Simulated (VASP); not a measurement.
Runs of VASP 6.6.1 on BaO. Symmetry: P6_3/mmc, No. 194, hexagonal system. Conventional cell: a = 3.819 Å, b = 3.819 Å, c = 6.654 Å, α = 90.00°, β = 90.00°, γ = 120.00°. Around Ba (site symmetry -6m2) lie 6 O at 2.76 Å. O (site symmetry -3m) has 6 Ba at 2.76 Å as nearest neighbours. The cell comes from a database or a generator and needn't be the stable form of this composition.

```tsv
task	level	potentials or basis	cell	k mesh	cutoff (eV)	mesh quality	gap on the mesh (eV)	pressure (GPa)	relaxed volume (Å³/atom)
single point	PBEsol	VASP PAW PBE potentials, release 64 (Ba_sv, O)	as given	9 × 9 × 4	520	not flagged	2.34	(c)	-
relaxation of cell and atoms	PBEsol	VASP PAW PBE potentials, release 64 (Ba_sv, O)	relaxed	9 × 9 × 4	580	not flagged	2.34	0.0	20.40
relaxation of cell and atoms	LDA	VASP PAW LDA potentials, release 64 (Ba_sv, O)	relaxed	9 × 9 × 4	600	not flagged	(b)	0.0	19.75
relaxation of cell and atoms	PBEsol	VASP PAW PBE potentials, release 64 (Ba_sv, O)	relaxed	3 × 3 × 2	600	coarse	2.61	0.0	20.32
relaxation of cell and atoms	PBEsol	VASP PAW PBE potentials, release 64 (Ba_sv, O)	relaxed	9 × 9 × 4	600	not flagged	2.34	0.0	20.39
relaxation of cell and atoms	PBEsol	VASP PAW PBE potentials, release 64 (Ba_sv, O_s)	relaxed	9 × 9 × 4	480	not flagged	2.34	0.0	20.40
relaxation of cell and atoms	RPBE	VASP PAW PBE potentials, release 64 (Ba_sv, O)	relaxed	9 × 9 × 4	600	not flagged	2.50	0.0	(a)
```

Alike in all rows: no spin polarisation; smearing gaussian 0.02 eV.

Fill in the values left out.

(a) 22.23; (b) 2.31; (c) -2.0.

Caveats: some runs use coarse meshes; spin-orbit coupling is left out, which moves the levels of the heavy elements; an odd mesh through Γ misses points on the zone boundary, where band edges often lie; the PAW data sets were made with another functional, which shifts forces and pressure a little (some runs).

A k mesh can miss the band edges, and the runs leave out spin-orbit coupling on Ba.

Runs at the PBE level aren't shown here.

Wall times with 4 atoms in the input: PBEsol single point, 78 s; PBEsol cell relaxation (4 runs), 73 s to 4.9 min each; LDA cell relaxation, 4.4 min; RPBE cell relaxation, 5.4 min. They ran on one MPI rank of Intel Xeon Platinum 8259CL (Skylake/Cascade Lake). Launch command: `mpirun -np 1 vasp_std > vasp.out`. This isn't a like-for-like benchmark. The hosts were shared with other jobs.
